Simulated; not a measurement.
ZrTi2: how the energy converges with the cutoff

ZrTi2, P6/mmm, a = 4.724 Å, c = 3.003 Å. The structure is a Materials Project entry; whether it is the stable form wasn't checked. The program: PBE, PAW, cutoff varied, Γ-centred 12×12×14 mesh on 3 atoms, Gaussian smearing 0.10 eV; no spin polarisation. Single points at one geometry, the cutoff alone changed; ΔE is the energy at zero smearing over the run at 600 eV (runs within 0.3 meV/atom of it are left out). The runs up to 350 eV lie under the cutoff recommended for these PAW datasets.

```
cutoff (eV)  ΔE (meV/atom)
        200        3925.44
        250         716.13
        300          89.97
        350           6.62
        420              ?
```

**Question.** Assume ΔE falls exponentially with the cutoff, fit y = ln ΔE against x, the cutoff in eV, to the other rows, and predict the missing value.

**Answer.** y = 8.275, 6.574, 4.499, 1.890. Means x = 275.0, y = 5.3095; Σ(Δx)² = 12500, ΣΔxΔy = -530.8; the slope is their ratio. y = 16.99 − 0.04246 x, a factor of ten per 54 eV. At 420 eV this gives ΔE = 0.43 meV/atom. The run gave 0.94, a ratio of 0.46. Between neighbouring rows the decay runs from a factor of ten per 44 eV to one per 83 eV, so one exponential is only a rough guide. The fast fall gives way to a slow tail, so a fit to low cutoffs promises convergence too early.

Cost: 7 of the runs behind this (PBE single point; inputs of 3 atoms) took 2.6 to 8.2 s of wall time each (median 4 s), on 2 threads (processor not recorded). The program was a development build.
